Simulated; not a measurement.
**Hg4Pt (Im-3m)**

Computed with DFT r2SCAN, scalar-relativistic, plane waves, PAW.

Cutoff 500 eV; k points 8×8×8 on the computed 5-atom cell (Γ-centred); Gaussian smearing, width 0.10 eV; no spin polarisation.

The structure is relaxed at this level of theory with its symmetry kept. Whether it is the stable form of this composition wasn't checked.

Symmetry: Im-3m, No. 229, cubic system. Conventional cell: a = 6.284 Å, b = 6.284 Å, c = 6.284 Å, α = 90.00°, β = 90.00°, γ = 90.00°. Around Hg (site symmetry -3m) lie 2 Pt at 2.72 Å. Pt (site symmetry m-3m) has 8 Hg at 2.72 Å as nearest neighbours.

| Property | Result |
| --- | --- |
| Volume per atom | 24.82 Å³ |
| Formation energy from the elements' standard states (Br, Hg as crystals; uncorrected) | -0.153 eV/atom |
| Generalised Kohn–Sham band gap | none (metal) |
| Density of states at the Fermi level | 0.91 states/eV per cell |
| Bulk modulus | 76 GPa |
| Its pressure derivative | 5.9 |
| Bader charges (e) | Hg (4 in the cell) 0.10, Pt (1 in the cell) -0.40 |

Spin-orbit coupling is left out, which matters for the bands of heavy elements.

Cost: 9 runs of about 7.6 core-minutes in all, on Arm Neoverse V1 (shared hosts).